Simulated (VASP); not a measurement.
## SnS2 (Berndtite-2T) under changes of volume

One of the cells (22.880 Å³/atom); the others are scaled copies at fixed shape and fractional positions:

```
CELL_PARAMETERS angstrom
3.66310 0.00000 0.00000
-1.83155 3.17234 0.00000
0.00000 0.00000 5.90686
ATOMIC_POSITIONS crystal
Sn 0.00000 0.00000 0.00000
S 0.66667 0.33333 0.75000
S 0.33333 0.66667 0.25000
```

| Property | Result |
| --- | --- |
| Program | VASP 6.6.1 |
| Functional | PBEsol |
| Potentials or basis | VASP PAW PBE potentials, release 64 (Sn_d, S) |
| Cutoff | 520 eV |
| k mesh | 8 × 8 × 5 |
| Occupations | fermi-dirac, width 0.05 eV |
| Spin | no spin polarisation |

```tsv
volume (Å³/atom)	energy over the lowest point (meV/atom)	pressure (GPa)	gap on the mesh (eV)	largest force (eV/Å)
21.086	?	?	?	?
21.535	17.74	4.9	1.47	0.529
21.983	6.64	2.9	1.43	0.305
22.880	0.00	-0.5	1.34	0.091
23.329	3.38	-2.0	1.30	0.266
23.778	10.58	-3.3	1.26	0.427
```

Question: What does the run at 21.086 Å³/atom give?

Answer: Energy over the lowest point 34.86 meV/atom; pressure 7.2 GPa; gap on the mesh 1.52 eV; largest force 0.773 eV/Å.

Worked out: A Birch-Murnaghan fit of order 3 (a polynomial in V^(-2/3)) to the other rows has its minimum at 22.75 Å³/atom with B0 = V·E''(V) = 80 GPa and B' = 4.8 at fixed shape and positions, which overstates the stiffness. It gives 34.93 meV/atom at 21.086 Å³/atom, against the run's 34.86, and -dE/dV = 7.3 GPa, against 7.2. A straight line through the other rows of the gap, of slope -2.14 eV per unit of ln V, extrapolates to 1.52 eV, against the run's 1.52.

Energies are extrapolated to zero smearing.

Caveats: the PAW data sets were made with another functional, which shifts forces and pressure a little; spin-orbit coupling is left out, which moves the levels of the heavy elements; an odd mesh through Γ misses points on the zone boundary, where band edges often lie; this functional lacks dispersion, which binds the layers, so the pressure and a relaxed spacing across them are unreliable.

Run times: 5 timed runs behind this (PBEsol equation of state; inputs of 3 atoms) took 38 to 40 s of wall time each (median 39 s), on one MPI rank of Intel Xeon Platinum 8488C (Sapphire Rapids). Launch command: `mpirun -np 1 vasp_std > vasp.out`. The hosts were shared, so the times are rough.
